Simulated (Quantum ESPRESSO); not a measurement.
**NbRu under changes of volume**

One of the cells (16.139 Å³/atom); the others are scaled copies at fixed shape and fractional positions:

```
Ru Nb
1.0
     3.18400    0.00000    0.00000
     0.00000    3.18400    0.00000
     0.00000    0.00000    3.18400
Ru Nb
1 1
Direct
  0.50000 0.50000 0.50000
  0.00000 0.00000 0.00000
```

| Item | Value |
| --- | --- |
| Program | Quantum ESPRESSO 7.5 |
| Functional | PBEsol |
| Potentials or basis | GBRV 1.5 PBEsol |
| Cutoff | 612 eV |
| Density cutoff | 4898 eV |
| k mesh | 8 × 8 × 8 |
| Occupations | fermi-dirac, width 0.05 eV |
| Spin | no spin polarisation |

```csv
volume (Å³/atom),energy over the lowest point (meV/atom),pressure (GPa)
15.171,?,?
15.494,0.00,-0.8
15.817,6.38,-5.7
16.139,22.12,-10.1
16.462,46.27,-14.1
16.785,77.99,-17.6
17.108,116.46,-20.7
```

What does the run at 15.171 Å³/atom give?

Energy over the lowest point 4.09 meV/atom; pressure 4.7 GPa.

Worked out: A Birch-Murnaghan fit of order 3 (a polynomial in V^(-2/3)) to the other rows has its minimum at 15.45 Å³/atom, just outside them, with B0 = V·E''(V) = 252 GPa and B' = 4.3. It gives 4.09 meV/atom at 15.171 Å³/atom, against the run's 4.09, and -dE/dV = 4.8 GPa, against 4.7.

Energies are extrapolated to zero smearing.

Run times: 7 timed runs behind this (PBEsol single point; inputs of 2 atoms) took 6.3 to 9.4 s of wall time each (median 7.5 s), on 2 MPI ranks of Arm Neoverse V2. Launch command: `OMP_NUM_THREADS=1 mpirun -n 2 pw.x -nk 2 -in pw.in > pw.out`. The hosts were shared with other jobs.
